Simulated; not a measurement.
Input of a run:

Contents of input.yaml:

```yaml
crystal:
  lattice:
    - [3.677, 0.0, 0.0]
    - [0.0, 3.897, 0.0]
    - [0.0, 0.0, 6.217]
  atoms:
    - { symbol: Ta, position: [0.0, 0.0, 0.0] }
    - { symbol: Ta, position: [0.5, 0.0, 0.5] }
    - { symbol: O, position: [0.0, 0.5, 0.0] }
    - { symbol: O, position: [0.5, 0.0, 0.0] }
    - { symbol: O, position: [0.5, 0.5, 0.5] }
    - { symbol: O, position: [0.0, 0.0, 0.681] }
    - { symbol: O, position: [0.0, 0.0, 0.319] }
hamiltonian:
  xc: pbe
  pseudopotentials: { kind: paw }
  dispersion: d3bj
kpoints:
  mp_grid: { grid: [7, 7, 5] }
scf:
  occupations: { method: fermi_dirac, width: 0.05 }
output:
  forces: true
  stress: true
  eigenvalues: true
relax:
  f_tol: 0.01
  max_steps: 40
  cell: { stress_tol: 0.05 }
```

Potentials or basis: built-in PAW.

Run with:

```sh
$ dft run input.yaml --threads 4 --pin off --max-ram 11264MiB --backend cpu --events-out ev --progress --plain --runs-dir out
```

(1) What does it give for the space group after relaxing (to 0.05 Å)?

(2) What does it give for the relaxed cell?

(3) Predict the band gap on the k mesh.

Answers

(1) Pmmm (No. 47).

(2) a = 3.684 Å, b = 3.873 Å, c = 6.479 Å, α = 90.00°, β = 90.00°, γ = 90.00°.

(3) 0.49 eV, indirect (least direct gap 0.71 eV).

Caveat: odd divisions of the mesh miss points on the zone boundary, where band edges often lie, so the gap on the mesh can be too wide; the plane-wave basis is chosen anew once the cell has moved, so the energies of steps on either side of that aren't comparable; spin-orbit coupling is left out, which moves the levels of the heavy elements.

Time and hardware: the PBE+D3(BJ) cell relaxation behind this (7 atoms in its input) took 27 s of wall time on 4 threads of Arm Neoverse V1, with a peak memory of 0.48 GiB. The host was shared, so the time is rough. The program was a development build.
